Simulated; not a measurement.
Input for the program (plane-wave DFT, PAW):

```yaml
crystal:
  lattice:
    - [0.0, 3.169, 3.169]
    - [3.169, 0.0, 3.169]
    - [3.169, 3.169, 0.0]
  atoms:
    - { symbol: Sn, position: [0.25, 0.25, 0.25] }
    - { symbol: Sn, position: [0.75, 0.75, 0.75] }
    - { symbol: Ir, position: [0.0, 0.0, 0.0] }
basis:
  ecutwfc: 420
kpoints:
  mp_grid: { grid: [6, 6, 6] }
hamiltonian:
  xc: pbe
scf:
  occupations: { method: gaussian, width: 0.1 }
output:
  forces: true
  stress: true
  eigenvalues: true
```

Command:
```bash
dft run input.yaml --threads 1 --pin off --max-ram 2560MiB --backend cpu --events-out ev --progress --plain --runs-dir out
```

The calculation used DFT PBE, scalar-relativistic, plane waves, PAW.

Abridged output (final results; tables in files aren't shown):

```
SCF 1 converged in 6 iterations: F = -23984.495273 eV  dr2 = 3.01e-9
SCF converged after 6 iterations
Free energy (F): -23984.495273 eV
Harris-Foulkes:  -23984.495273 eV  (|F-HF|=6.29e-10)
Internal energy: -23984.483150 eV  (E = F + TS)
E sigma→0 (E₀):  -23984.489212 eV
Entropy (-TS):   -0.012123 eV (-4.041 meV/atom)
Fermi energy:    14.857300 eV
--- Per-component energies (eV) ---
  E_band       = -301.427593
  E_kinetic    = 1002.965643
  E_local      = -3255.945142  (includes V_loc(G=0)·N_el)
  E_nonlocal   = 10.614741
  E_hartree    = 1693.996604
  E_xc         = -1033.490078
  E_vxc        = -493.413477  (∫ρ·V_xc dr)
  E_paw        = -17503.258742  (= ΣΔE_a)
  E_vpaw       = -953.641947  (= ΣTr[D̂ρ^β])
  E_aug_tail   = 0.000063  (compensation charges beyond the density's cutoff)
  E_ewald      = -4899.366238
  E_smearing   = -0.012123  (= −TS)
--- Forces (eV/Å), atoms counted from 1 ---
  atom   1  Sn     0.00000000     0.00000000     0.00000000
  atom   2  Sn     0.00000000     0.00000000     0.00000000
  atom   3  Ir     0.00000000     0.00000000     0.00000000
--- Stress (GPa, compression-positive) ---
        5.554291       0.000000       0.000000
        0.000000       5.554291       0.000000
        0.000000       0.000000       5.554291
  P = ⅓ Tr σ = 5.5543 GPa (55.543 kbar)
--- Band table (eV; the first three rows and the last of 16) ---
  k-point 0: bands = ["-76.6973", "-33.6453", "-33.6453", "-33.6453", "-6.7252", "-6.7252", "-6.6067", "-6.6067", "-6.6067", "-6.4475", "-6.4475", "-6.4475", "-6.3132", "-6.3132", "3.2684", "10.4167", "10.4167", "10.4167", "12.6537", "12.6601", "12.6601", "18.4421", "18.4421", "18.4421", "18.7701", "18.7701", "18.7701"]
  k-point 1: bands = ["-76.6972", "-33.6457", "-33.6454", "-33.6454", "-6.6980", "-6.6980", "-6.6036", "-6.5958", "-6.5958", "-6.4575", "-6.4575", "-6.4543", "-6.3418", "-6.3418", "3.6112", "9.3663", "10.5848", "10.5848", "12.5491", "12.5491", "13.8005", "15.5518", "17.1019", "17.1019", "18.4425", "19.0027", "19.0027"]
  k-point 2: bands = ["-76.6972", "-33.6463", "-33.6454", "-33.6454", "-6.6239", "-6.6239", "-6.5828", "-6.5661", "-6.5661", "-6.4854", "-6.4854", "-6.4829", "-6.4186", "-6.4186", "4.5812", "7.8482", "10.9059", "10.9059", "12.5228", "12.5228", "12.8138", "15.5828", "15.5828", "15.6557", "17.6786", "19.0114", "19.0114"]
  k-point 15: bands = ["-76.6972", "-33.6466", "-33.6459", "-33.6456", "-6.6629", "-6.6162", "-6.6075", "-6.5484", "-6.5242", "-6.5190", "-6.5053", "-6.4563", "-6.4484", "-6.3695", "6.8410", "7.4508", "8.8364", "10.4125", "12.1922", "12.3432", "12.3490", "12.7833", "13.8042", "17.0560", "19.2321", "19.8096", "22.1828"]
```

The calculation finished and met its thresholds.

It took 1.9 s on 1 thread of Arm Neoverse V1, with other jobs on the host, peak memory 0.32 GiB.

The k mesh is coarse. Spin–orbit coupling is left out, which can shift energies with elements as heavy as these.